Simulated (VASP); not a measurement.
Na2H6PtO6:

```
CELL_PARAMETERS angstrom
5.91767 0.00000 0.00000
-2.95884 5.12485 0.00000
0.00000 0.00000 4.61623
ATOMIC_POSITIONS crystal
Na 0.66667 0.33333 0.95413
Na 0.33333 0.66667 0.04587
H 0.18496 0.32461 0.59333
H 0.13965 0.81504 0.59333
H 0.67539 0.86035 0.59333
H 0.81504 0.67539 0.40667
H 0.86035 0.18496 0.40667
H 0.32461 0.13965 0.40667
Pt 0.00000 0.00000 0.00000
O 0.27935 0.29472 0.75179
O 0.01537 0.72065 0.75179
O 0.70528 0.98463 0.75179
O 0.72065 0.70528 0.24821
O 0.98463 0.27935 0.24821
O 0.29472 0.01537 0.24821
```

The cell comes from a database or a generator and needn't be the stable form of this composition.

Base run:

* Program: VASP 6.6.1
* Functional: r2SCAN
* Potentials or basis: VASP PAW PBE potentials, release 64 (Na_pv, H, Pt, O)
* Cutoff: 520 eV
* k mesh: 5 × 5 × 5
* Occupations: fermi-dirac, width 0.02 eV
* Spin: no spin polarisation

Its results: band gap on the k mesh 2.93 eV, indirect (least direct gap 2.95 eV); pressure -4.2 GPa; largest force 0.394 eV/Å.

**Question.** The run is repeated on the same cell with these changes: functional from r2SCAN to PBE. What comes out?

**Answer.** Band gap on the k mesh 2.55 eV, indirect (least direct gap 2.57 eV); pressure -0.3 GPa; largest force 0.096 eV/Å.

r2SCAN gives the wider gap, since meta-GGAs in the generalised Kohn-Sham scheme recover part of the derivative discontinuity.

Caveats: spin-orbit coupling is left out, which moves the levels of the heavy elements; an odd mesh through Γ misses points on the zone boundary, where band edges often lie; the PAW data sets were made with another functional, which shifts forces and pressure a little (some runs).

Time and hardware: of two timed runs behind this (inputs of 15 atoms), the shorter needed 3 min of wall time and the longer 9.9 min, on one MPI rank of AMD EPYC 9R45 (Zen 5). Launch command: `mpirun -np 1 vasp_std > vasp.out`. The hosts were shared with other jobs, which can slow a run.
